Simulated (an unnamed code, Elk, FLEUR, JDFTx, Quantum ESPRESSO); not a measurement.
## Fitting the LDA energy curve of HgTe

```xyz
2
Lattice="0.0000 3.2145 3.2145 3.2145 0.0000 3.2145 3.2145 3.2145 0.0000" Properties=species:S:1:pos:R:3 pbc="T T T"
Hg    0.0000    0.0000    0.0000
Te    4.8217    4.8217    4.8217
```

The cell was scaled at fixed shape and fractions and run with the unnamed code, all-electron LAPW, scalar-relativistic; LDA, k mesh 7 × 7 × 7 on the cell of 2 atoms, fermi-dirac occupations of 0.05 eV, no spin polarisation, no spin-orbit coupling. Energies are those that the program minimises, any entropy of the smearing included. For a metal such a mesh isn't converged to the digits shown.

| V (Å³/atom) | energy over the lowest row (meV/atom) |
| --- | --- |
| 31.2225 | 22.547 |
| 31.8868 | ? |
| 32.5512 | 2.791 |
| 33.2155 | 0.000 |
| 33.8798 | 1.211 |
| 34.5441 | 5.966 |
| 35.2084 | 13.858 |

Q: Fit the third-order Birch-Murnaghan form, give V0, B0 and B′, and predict the energy left open.

A: With y = (V0/V)^(2/3), E = E0 + (9 V0 B0/16) [(y - 1)³ B′ + (y - 1)² (6 - 4y)]. Least squares through the rows shown give V0 = 33.3345 Å³/atom, E0 = -0.064 meV, B0 = 47.36 GPa (1 eV/Å³ = 160.218 GPa) and B′ = 5.14, with a largest miss of 0.002 meV. At V = 31.8868 the form with these constants gives 10.113 meV; the run gave 10.118 meV an atom. Other set-ups at this level, from all their volumes (Å³/atom, GPa): Elk, all-electron APW+lo, large basis: V0 33.362, B0 47.3; FLEUR, all-electron, FLAPW: V0 33.333, B0 47.77; JDFTx, PseudoDojo-SR-LDA-0.4.1-standard: V0 33.356, B0 47.5; Quantum ESPRESSO, GBRV 1.5 LDA: V0 33.657, B0 47.78. Measured volume: 33.73 Å³/atom at 300 K (a printed reference work), so the fit lies -1.2 % from it. Measured modulus: 43 GPa (a printed reference work), so the fit lies +10.1 % from it. The runs are for a static lattice.

Wall-clock times with 2 atoms in the input: LDA equation of state in the unnamed code, 2.2 min on one thread of Arm Neoverse V2. The hosts were shared, so the times are rough. The unnamed code was a development build. The version of Quantum ESPRESSO was 7.5.
